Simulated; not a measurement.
Input of a run:

File input.yaml:

```yaml
crystal:
  lattice:
    - [0.0, 2.179, 2.179]
    - [2.179, 0.0, 2.179]
    - [2.179, 2.179, 0.0]
  atoms:
    - { symbol: Si, position: [0.0, 0.0, 0.0] }
    - { symbol: C, position: [0.75, 0.75, 0.75] }
kpoints:
  mp_grid: { grid: [10, 10, 10] }
scf:
  occupations: { method: gaussian, width: 0.025 }
hamiltonian:
  xc: pbe
  pseudopotentials: { kind: all_electron, lapw: { basis_error: 0.001 } }
output:
  forces: true
  stress: true
  eigenvalues: true
```

Potentials or basis: all-electron LAPW, scalar-relativistic.

Command:

```sh
$ dft run input.yaml --threads 1 --pin off --max-ram 3072MiB --backend cpu --events-out ev --progress --plain --runs-dir out
```

(1) Predict the pressure.

(2) What does it give for the band gap on the k mesh?

## Answers

(1) 3.3 GPa.

(2) 1.36 eV, indirect (least direct gap 4.55 eV).

**Measured values to compare with.**

From “Insight into the structural, elastic and electronic properties of a new orthorhombic 6O-SiC polytype”, 2020, pmc:7200658, for a bulk crystal of SiC: band gap 2.4 eV (indirect).

Measured gap of SiC: 2.4 eV (indirect; quoted in “Insight into the structural, elastic and electronic properties of a new orthorhombic 6O-SiC polytype”, 2020, pmc:7200658). This calculation gives 1.36 eV (-1.04 eV). The value is that of PBE on a finite k mesh, which can miss the band edges, without temperature or zero-point motion. Semilocal functionals fall short of measured gaps as a rule.

Timing: the PBE single point behind this (2 atoms in its input) took 10 s of wall time on one thread of Intel Xeon at 2.5 GHz (Skylake/Cascade Lake), with a peak memory of 0.27 GiB. The host was shared, and the program was a development build.
